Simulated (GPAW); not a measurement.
# InTe: single point with LDA

Crystal: InTe.

```xyz
2
Lattice="3.8824 0.0000 0.0000 0.0000 3.8824 0.0000 0.0000 0.0000 3.8824" Properties=species:S:1:pos:R:3 pbc="T T T"
Te    1.9412    1.9412    1.9412
In    0.0000    0.0000    0.0000
```

The cell comes from a database or a generator and needn't be the stable form of this composition.

* Program: GPAW 26.7.0
* Task: single point
* Functional: LDA
* Potentials or basis: the program's PAW data sets (release 1.2.1) made for this functional
* Cutoff: 450 eV
* Basis: pw
* k mesh: 6 × 6 × 6
* Occupations: fermi-dirac, width 0.05 eV
* Spin: no spin polarisation
* Maxiter: 120
* Convergence: default

```yaml
Pressure: -5.3 GPa
Band_gap_on_the_k_mesh: none (metal or under the smearing width)
```

Levels at points of the mesh, in eV from the Fermi level:
```tsv
k point	band 7	band 8	band 9	band 10	band 11	band 12
(0.00, 0.00, 0.00)	-3.38	-1.30	-1.30	-1.30	4.29	4.29
(0.50, 0.00, 0.00)	-6.73	-0.05	-0.05	1.36	1.39	3.79
(0.50, 0.50, 0.00)	-4.31	-4.31	-4.08	0.37	4.95	4.95
(0.50, 0.50, 0.50)	-2.59	-2.59	-2.59	-2.51	-0.09	-0.09
```

Wall time 5.4 s on 1 thread of AMD EPYC 7B13 (Zen 3) (shared host), peak memory 0.14 GiB.

Caveat: the cutoff is short for stress and forces, so pressures can be off by a GPa or more. Spin-orbit coupling is left out, which matters for the levels of Te.
